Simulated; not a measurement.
YSb:

```xyz
2
Lattice="0.0000 3.0950 3.0950 3.0950 0.0000 3.0950 3.0950 3.0950 0.0000" Properties=species:S:1:pos:R:3 pbc="T T T"
Sb    0.0000    0.0000    0.0000
Y     3.0950    3.0950    3.0950
```

* Program: an electronic-structure code
* Task: relaxation of cell and atoms
* Functional: BLYP
* Potentials or basis: built-in PAW
* Cutoff: 420 eV (not typed: the program's choice for these potentials)
* k mesh: 8 × 8 × 8
* Occupations: fermi-dirac, width 0.05 eV
* Spin: no spin polarisation

At the start: volume 29.65 Å³/atom.

Question: How do energy, volume and symmetry change on relaxing?

Answer: It ends after 5 steps and the volume is 31.39 Å³/atom (+5.9 %); space group Fm-3m (No. 225, to 0.05 Å).

Step by step:
```
step  energy change (eV)  largest force (eV/Å)  volume (Å³)
   1              0.0000                0.0000        59.29
   2             -0.0184                0.0000        65.42
   3             -0.0358                0.0000        63.03
   4             -0.0360                0.0000        62.78
   5             -0.0363                0.0000        62.78
```

Final structure:
```yaml
crystal:
  lattice:
    - [0.00000, 3.15458, 3.15458]
    - [3.15458, 0.00000, 3.15458]
    - [3.15458, 3.15458, 0.00000]
  atoms:
    - { symbol: Sb, position: [0.00000, 0.00000, 0.00000] }
    - { symbol: Y, position: [0.50000, 0.50000, 0.50000] }
```

Caveat: the plane-wave basis is chosen anew once the cell has moved, so the energies of steps on either side of that aren't comparable; the PAW data sets come from PBE, with cores solved anew for the run's functional, which leaves a small shift of forces and pressure.

Time and hardware: the BLYP cell relaxation behind this (2 atoms in its input) took 4.4 s of wall time on 2 threads of Arm Neoverse V2, with a peak memory of 0.35 GiB. Launch command: `dft run input.yaml --threads 2 --pin off --max-ram 5632MiB --backend cpu --events-out ev --progress --plain --runs-dir out`. The host was shared, and the program was a development build.
